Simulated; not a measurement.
# Notes on ZrSe3

```
CELL_PARAMETERS angstrom
5.46782 0.00000 0.00000
0.00000 3.81029 0.00000
-1.24665 0.00000 9.46928
ATOMIC_POSITIONS crystal
Se 0.88800 0.75000 0.16900
Se 0.11200 0.25000 0.83100
Se 0.45500 0.75000 0.17500
Se 0.54500 0.25000 0.82500
Zr 0.71500 0.25000 0.34300
Zr 0.28500 0.75000 0.65700
Se 0.76400 0.75000 0.55300
Se 0.23600 0.25000 0.44700
```

Single point with r2SCAN, no spin polarisation. Cutoff 500 eV, PAW datasets, 5×7×3 Γ-centred k mesh, gaussian filling (width 0.0129 eV).

Q: What does the stress say?

A: The pressure is -0.9 GPa (compression positive), so with the atoms held at these fractions the cell would first shrink. The principal stresses -1.4, -1.1, -0.1 GPa differ, so its shape would change too.

Q: What is the band gap?

A: The gap is 0.62 eV, indirect (the least direct gap found is 0.93 eV). A semilocal functional usually gives too small a gap.

Q: Describe some of the short contacts.

A: Se–Se at 2.38 Å: least valence density 0.62 e/Å³ and ELF 0.63 there. Zr–Se at 2.75 Å: least valence density 0.35 e/Å³ and ELF 0.39 there. These are pseudo-fields; inside the PAW spheres they differ from the all-electron ones.

Q: Which orbitals make up the band edges?

A: Within 0.7 eV of the edges, the states project mainly on Se p (82 %) and Zr d (16 %) below the gap and on Se p (62 %) and Zr d (30 %) above it.

Origin: a database entry at a rescaled volume. Caveats: the mesh misses a band edge that the path finds.

The run behind this (8 atoms in its input) needed 2.5 min on one thread (processor not recorded). The program was a development build.
